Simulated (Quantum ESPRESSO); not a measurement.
**PIr2 under changes of volume**

One of the cells (14.131 Å³/atom); the others are scaled copies at fixed shape and fractional positions:

```
Ir P
1.0
     0.00000    2.76750    2.76750
     2.76750    0.00000    2.76750
     2.76750    2.76750    0.00000
Ir P
2 1
Cartesian
  4.1513 4.1513 4.1513
  1.3838 1.3838 1.3838
  0.0000 0.0000 0.0000
```

| Item | Value |
| --- | --- |
| Program | Quantum ESPRESSO 7.5 |
| Functional | r2SCAN |
| Potentials or basis | SG15 PBE 1.2 |
| Cutoff | 925 eV |
| Density cutoff | 3701 eV |
| k mesh | 6 × 6 × 6 |
| Occupations | fermi-dirac, width 0.05 eV |
| Spin | no spin polarisation |

| volume (Å³/atom) | energy over the lowest point (meV/atom) | pressure (GPa) |
| --- | --- | --- |
| 13.283 | 71.91 | 25.5 |
| 13.566 | 34.40 | 17.1 |
| 13.848 | 10.94 | 9.6 |
| 14.131 | 0.00 | 2.9 |
| 14.414 | 0.18 | -3.1 |
| 14.696 | ? | ? |
| 14.979 | 29.14 | -13.0 |

Question: What does the run at 14.696 Å³/atom give?

Answer: Energy over the lowest point 10.27 meV/atom; pressure -8.4 GPa.

Worked out: A Birch-Murnaghan fit of order 3 (a polynomial in V^(-2/3)) to the other rows has its minimum at 14.27 Å³/atom with B0 = V·E''(V) = 301 GPa and B' = 4.9. It gives 10.23 meV/atom at 14.696 Å³/atom, against the run's 10.27, and -dE/dV = -8.3 GPa, against -8.4.

Energies are extrapolated to zero smearing.

Caveats: the potentials were made for another functional, which shifts forces and pressure.

Time and hardware: 7 timed runs behind this (r2SCAN single point; inputs of 3 atoms) took 3 to 3.1 min of wall time each (median 3 min), on 2 MPI ranks of Arm Neoverse V2. Launch command: `OMP_NUM_THREADS=1 mpirun -n 2 pw.x -nk 2 -in pw.in > pw.out`. The hosts were shared with other jobs, which can slow a run.
